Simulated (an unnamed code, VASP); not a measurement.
**Two plane-wave programs on TiH**

```
Ti H
1.0
     2.94749    0.00000    0.00000
     0.00000    2.94749    0.00000
     0.00000    0.00000    4.56814
Ti H
2 2
Direct
  0.48750 0.00000 0.49375
  0.00000 0.50000 0.00000
  0.01250 0.00000 0.25625
  0.00000 0.00000 0.75000
```

Change from the starting cell: shortest bond scaled by 0.95, PAW files.

Alike in both runs: task single point; functional LDA; k mesh 8 × 8 × 5; occupations fermi-dirac, width 0.05 eV; no spin polarisation.

|  | VASP | unnamed code |
| --- | --- | --- |
| version | VASP 6.6.1 | unnamed code |
| potentials or method | VASP PAW LDA potentials, release 64 (Ti_sv, H) | PAW with the unnamed code's default frozen-core files, scalar-relativistic |
| plane-wave cutoff (eV) | 520 | 420 |
| valence electrons in the cell | 26 | 26 |

VASP gave:

| Property | Result |
| --- | --- |
| pressure (GPa) | -6.4 |
| largest component of the traceless stress (GPa) | 1.29 |
| rms of the force components (eV/Å) | 0.288 |

Q: Which values does the unnamed code return?

A: Pressure (GPa): -6.5; largest component of the traceless stress (GPa): 1.28; rms of the force components (eV/Å): 0.287.

Atom by atom the forces differ by 0.001 eV/Å (rms over components).

Time and hardware:

|  | VASP | unnamed code |
| --- | --- | --- |
| wall time | not given | 2.4 s |
| run on | 1 core | 1 thread |
| processor | Intel Xeon 6975P-C (Granite Rapids) | AMD EPYC 9R45 (Zen 5) |
| launch command | `mpirun -np 1 vasp_std > vasp.out` | `dft run input.yaml --threads 1 --pin off --max-ram 3072MiB --backend cpu --events-out ev --progress --plain --runs-dir out` |

Each run was timed once on a shared host, so it is rough. A time includes anything else that the run computed. The unnamed code was a development build. These times show the scale of the cost.
